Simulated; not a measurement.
# Mg3Sb2 (P-3m1): notebook

The runs below take Mg3Sb2 through relaxation of cell and atoms, with PBE.

All numbers are computed with an electronic-structure code; they aren't measurements. Logs are shortened: lines on timing, memory, paths and dates and some standing lists are left out, and cuts for length are marked.

**1. The structure**

Symmetry: P-3m1, No. 164, trigonal system. Conventional cell: a = 4.582 Å, b = 4.582 Å, c = 7.244 Å, α = 90.00°, β = 90.00°, γ = 120.00°. Sb (site symmetry 3m) has 7 Mg at 2.82 to 3.15 Å as nearest neighbours. Around Mg (site symmetry -3m) lie 6 Sb at 3.15 Å. Around Mg (site symmetry 3m) lie 4 Sb at 2.82 to 2.86 Å.

**2. Relaxation of cell and atoms, PBE**

Contents of input.yaml:

```yaml
crystal:
  lattice:
    - [4.582, 0.0, 0.0]
    - [-2.291, 3.9681284001, 0.0]
    - [0.0, 0.0, 7.244]
  atoms:
    - { symbol: Sb, position: [0.6666666667, 0.3333333333, 0.765] }
    - { symbol: Sb, position: [0.3333333333, 0.6666666667, 0.235] }
    - { symbol: Mg, position: [0.0, 0.0, 0.0] }
    - { symbol: Mg, position: [0.6666666667, 0.3333333333, 0.37] }
    - { symbol: Mg, position: [0.3333333333, 0.6666666667, 0.63] }
hamiltonian:
  xc: pbe
  pseudopotentials: { kind: paw, source: dft }
kpoints:
  mp_grid: { grid: [7, 7, 4] }
scf:
  occupations: { method: fermi_dirac, width: 0.05 }
output:
  forces: true
  stress: true
  eigenvalues: true
  write_density: true
  write_potential: true
  elf: true
  volumetric_format: npy
relax:
  f_tol: 0.01
  max_steps: 40
  cell: { stress_tol: 0.05 }
```

Potentials or basis: built-in PAW earlier set.

On the command line:

```sh
$ dft run input.yaml --threads 2 --pin off --max-ram 5632MiB --backend cpu --events-out ev --progress --plain --runs-dir out
```

The log of the run:

```text
Warning: RAYON_NUM_THREADS=2 ignored (pool sized by the plan → 2); use --threads N
Engine: dft, aarch64-unknown-linux-gnu
Pseudopotentials: kind: paw
Pseudopotential: Sb, paw, valence charge 21, recommended cutoff 460 eV (normal), Sb.paw
Pseudopotential: Mg, paw, valence charge 10, recommended cutoff 620 eV (normal), Mg.paw
Functional definition: PBE
  parameter kappa = 0.804
  parameter beta = 0.06672455060314922
  exchange = pbe_x(kappa = kappa, mu = beta*pi^2/3)
  correlation = pbe_c(beta = beta)
Crystal: 5 atoms, lattice volume = 131.710 Å³
Basis set: ecut = 620 eV, 4661 PW (Γ), exchange–correlation on 80×80×120 points (8 copies of the dense FFT grid, shifted against one another)
Bands: 44, of which v1, the nominal top of the filled ones, is band 36 counted from 1 (35 counted from 0)
Symmetry: 12 space group operations
Space group: P-3m1 (ITA 164), of the structure as read, at distance tolerance 5.1e-5 Å
k-points: 28 of 196
Non-local potential: Sb, projectors of the file, l = 0: 2, l = 1: 4, l = 2: 3, l = 3: 2
Non-local potential: Mg, projectors of the file, l = 0: 2, l = 1: 3, l = 2: 1, l = 3: 1
PAW form: soft (Blöchl's): semilocal exchange-correlation on the pseudo side does not see the compensation charge
PAW one-centre angular grid: Sb, 590 points (default); XC on 64 Gauss nodes
PAW one-centre angular grid: Mg, 194 points (default); XC on 64 Gauss nodes
Initial density: superposition of atomic densities (chi_scale 0.1, normalization cell, long waves kept (reshape's long-wave potential 0.05 eV rms))
Initial wavefunctions: pseudopotential atomic-orbital guess
Functional: x = pbe(κ = 0.804, μ = 0.2195149727645171), c = pbe(β = 0.06672455060314922)
SCF iter   1: F=—  HF=-24290.980915 eV  |F-HF|=—  |Δ(HF+E_count)|=         —  Δρ=3.79e-2  dr2=1.96e0  ethr=3.10e-3  ⟨swp⟩=7.9  Hψ=5148  notcnv=0  defer=6
preconditioner: auto → Resta (q_TF=auto, 2.467 Å⁻¹)  ε∞=3.8  [insulator: Δε(μ)=0.332 eV  Ē_g=7.724 eV  σ=0.050 eV  W_gap=0.90  n_scr=34 (ndim 8)  ℏωp=12.9 eV  f_vac=0.012  D(μ)=0.05/eV (n_scr^D=0)  ε∞_Penn≈3.8]
SCF iter   2: F=—  HF=-24290.459612 eV  |F-HF|=—  |Δ(HF+E_count)|=   5.21e-1  Δρ=1.69e-2  dr2=3.02e-1  ethr=2.72e-3  ⟨swp⟩=4.0  Hψ=2471  notcnv=0  defer=62
SCF iter   3: F=—  HF=-24290.409833 eV  |F-HF|=—  |Δ(HF+E_count)|=   4.98e-2  Δρ=5.64e-3  dr2=4.00e-2  ethr=4.19e-4  ⟨swp⟩=2.5  Hψ=1697  notcnv=0  defer=62
SCF iter   4: F=—  HF=-24290.412435 eV  |F-HF|=—  |Δ(HF+E_count)|=   2.60e-3  Δρ=9.59e-4  dr2=1.77e-3  ethr=5.55e-5  ⟨swp⟩=3.0  Hψ=1833  notcnv=0  defer=62
SCF iter   5: F=—  HF=-24290.412868 eV  |F-HF|=—  |Δ(HF+E_count)|=   4.33e-4  Δρ=3.44e-4  dr2=1.87e-4  ethr=2.46e-6  ⟨swp⟩=2.0  Hψ=1674  notcnv=0  defer=62
[... 59 lines left out ...]
Internal energy: -24290.449497 eV  (E = F + TS)
E sigma→0 (E₀):  -24290.450000 eV
Entropy (-TS):   -0.001005 eV (-0.201 meV/atom)
Fermi energy:    8.009666 eV
--- Per-component energies (eV) ---
  E_band       = -2454.100344
  E_kinetic    = 1232.288077
  E_local      = -13019.723827  (includes V_loc(G=0)·N_el)
  E_nonlocal   = -360.980952
  E_hartree    = 5631.201886
  E_xc         = -1947.586792
  E_vxc        = -534.151728  (∫ρ·V_xc dr)
  E_paw        = -8263.675248  (= ΣΔE_a)
  E_vpaw       = -1033.935079  (= ΣTr[D̂ρ^β])
  E_aug_tail   = -0.000254  (compensation charges beyond the density's cutoff)
  E_ewald      = -7561.972387
  E_smearing   = -0.001005  (= −TS)
  E_closure    = -0.000000  (closes the sum)
  Σ components = -24290.450502   (vs F -24290.450502, Δ=0.00e0)
--- Forces (eV/Å), atoms counted from 1 ---
  atom   1  Sb     0.00000000     0.00000000    -0.00476631
  atom   2  Sb    -0.00000000    -0.00000000     0.00476631
  atom   3  Mg     0.00000000    -0.00000000     0.00000000
  atom   4  Mg     0.00000000    -0.00000000    -0.00530758
  atom   5  Mg    -0.00000000     0.00000000     0.00530758
  max |Σ_I F_I| component: 1.85e-17 eV/Å
--- Stress (GPa, compression-positive) ---
        0.039301       0.000000       0.000000
        0.000000       0.039301       0.000000
        0.000000       0.000000      -0.004215
  P = ⅓ Tr σ = 0.0248 GPa (0.248 kbar)
--- Band table (eV; the first three rows and the last of 28) ---
  k-point 0: bands = ["-88.4514", "-88.4514", "-88.4402", "-88.4402", "-88.4402", "-88.4402", "-69.0221", "-68.3592", "-68.3583", "-35.7801", "-35.7734", "-35.7734", "-35.1181", "-35.1181", "-35.1160", "-35.1131", "-35.1131", "-35.1108", "-20.2851", "-20.2851", "-20.2849", "-20.2849", "-20.2812", "-20.2811", "-20.2666", "-20.2666", "-20.2640", "-20.2640", "-2.2900", "-1.0706", "3.0945", "6.8723", "6.8723", "7.5628", "7.5628", "7.9516", "8.9693", "9.1421", "11.0012", "11.0012", "11.7906", "12.0082", "12.0082", "12.9323"]
  k-point 1: bands = ["-88.4514", "-88.4514", "-88.4402", "-88.4402", "-88.4402", "-88.4402", "-69.0221", "-68.3592", "-68.3583", "-35.7801", "-35.7734", "-35.7734", "-35.1181", "-35.1181", "-35.1160", "-35.1131", "-35.1131", "-35.1108", "-20.2853", "-20.2853", "-20.2847", "-20.2847", "-20.2813", "-20.2811", "-20.2666", "-20.2666", "-20.2639", "-20.2639", "-2.1642", "-1.3136", "3.6291", "6.6042", "6.9665", "6.9665", "7.4591", "7.4591", "9.3041", "9.8019", "10.7731", "10.7731", "11.7003", "11.7969", "11.7969", "12.5662"]
  k-point 2: bands = ["-88.4514", "-88.4514", "-88.4402", "-88.4402", "-88.4402", "-88.4402", "-69.0221", "-68.3592", "-68.3583", "-35.7801", "-35.7734", "-35.7734", "-35.1181", "-35.1181", "-35.1160", "-35.1131", "-35.1131", "-35.1108", "-20.2853", "-20.2853", "-20.2846", "-20.2846", "-20.2813", "-20.2811", "-20.2666", "-20.2666", "-20.2639", "-20.2639", "-1.8963", "-1.6858", "4.8954", "4.9755", "7.1839", "7.1839", "7.2302", "7.2302", "9.6999", "9.7527", "10.6535", "10.6535", "11.5126", "11.5126", "11.7884", "12.3283"]
  k-point 27: bands = ["-88.4514", "-88.4514", "-88.4402", "-88.4402", "-88.4402", "-88.4402", "-69.0221", "-68.3588", "-68.3586", "-35.7801", "-35.7736", "-35.7735", "-35.1190", "-35.1184", "-35.1180", "-35.1125", "-35.1111", "-35.1108", "-20.2859", "-20.2853", "-20.2850", "-20.2840", "-20.2799", "-20.2798", "-20.2657", "-20.2649", "-20.2645", "-20.2635", "-0.9470", "-0.9069", "3.5899", "3.6633", "4.3495", "4.8846", "6.8747", "6.9317", "9.6065", "9.7585", "10.6534", "10.6906", "12.1926", "12.4924", "12.7190", "12.9388"]
--- Relaxed structure (4 steps of the walk, 4 accepted, 1 SCFs on fresh bases) ---
  F+E_penalty+E_count = -24290.45050237 eV   max|allowed force component| = 5.308e-3 eV/Å   (the final SCF, on the basis selected at the relaxed cell)
  cell:  # Å, volume = 132.9210 Å³
    - [4.595370168160487, 0.0, 3.669674359854174e-18]
    - [-2.2976850840802436, 3.9797073054201495, -1.8348371799270885e-18]
    - [5.801641436691104e-18, -2.7420740551504584e-33, 7.268117669975836]
  atoms:
    - { symbol: Sb, position: [0.6666666666666665, 0.33333333333333326, 0.7745250822909499] }
    - { symbol: Sb, position: [0.33333333333333326, 0.6666666666666665, 0.22547491770905023] }
    - { symbol: Mg, position: [7.344075020390493e-35, -2.2649652852803265e-35, -1.0536696982741514e-18] }
    - { symbol: Mg, position: [0.6666666666666665, 0.33333333333333326, 0.3679475952659781] }
    - { symbol: Mg, position: [0.33333333333333326, 0.6666666666666665, 0.6320524047340219] }
```

It took 48 s on 2 threads of Arm Neoverse V1, shared host; peak memory 0.63 GiB.

What came out:

```
Free energy                            : -24290.4505 eV
Relaxed volume                         : 26.58 Å³/atom
Relaxed cell                           : a = 4.595 Å, b = 4.595 Å, c = 7.268 Å, α = 90.00°, β = 90.00°, γ = 120.00°
Space group after relaxing (to 0.05 Å) : P-3m1 (No. 164)
Energy gained by relaxing              : 7.5 meV/atom
Ionic steps                            : 5
Pressure after relaxing                : 0.0 GPa
Largest force after relaxing           : 0.005 eV/Å
Band gap on the k mesh                 : 0.21 eV, indirect (least direct gap 1.02 eV)
```

Forces in eV/Å, atoms in the order of the input:
```
Sb   0.000  0.000 -0.005
Sb   0.000  0.000  0.005
Mg   0.000  0.000  0.000
Mg   0.000  0.000 -0.005
Mg   0.000  0.000  0.005
```

The path:
```csv
step,energy change (eV),largest force (eV/Å),volume (Å³)
1,0.0000,0.4799,131.71
2,-0.0115,0.3661,133.59
3,-0.0373,0.0290,133.13
4,-0.0375,0.0053,132.92
5,-0.0375,0.0053,132.92
```

Final structure:
```yaml
crystal:
  lattice:
    - [4.59537, 0.00000, 0.00000]
    - [-2.29769, 3.97971, 0.00000]
    - [0.00000, 0.00000, 7.26812]
  atoms:
    - { symbol: Sb, position: [0.66667, 0.33333, 0.77453] }
    - { symbol: Sb, position: [0.33333, 0.66667, 0.22547] }
    - { symbol: Mg, position: [0.00000, 0.00000, 0.00000] }
    - { symbol: Mg, position: [0.66667, 0.33333, 0.36795] }
    - { symbol: Mg, position: [0.33333, 0.66667, 0.63205] }
```

Levels at points of the mesh, in eV from the valence-band top:
| k point | band 34 | band 35 | band 36 | band 37 | band 38 | band 39 |
| --- | --- | --- | --- | --- | --- | --- |
| (0.00, 0.00, 0.00) | -0.39 | -0.39 | 0.00 | 1.02 | 1.19 | 3.05 |
| (0.00, 0.00, -0.50) | -0.77 | -0.72 | -0.72 | 1.75 | 1.80 | 2.70 |

Caveat: odd divisions of the mesh miss points on the zone boundary, where band edges often lie, so the gap on the mesh can be too wide; the plane-wave basis is chosen anew once the cell has moved, so the energies of steps on either side of that aren't comparable; spin-orbit coupling is left out, which moves the levels of the heavy elements. A k mesh can miss the band edges.

(Continued in part 2 of 2.)
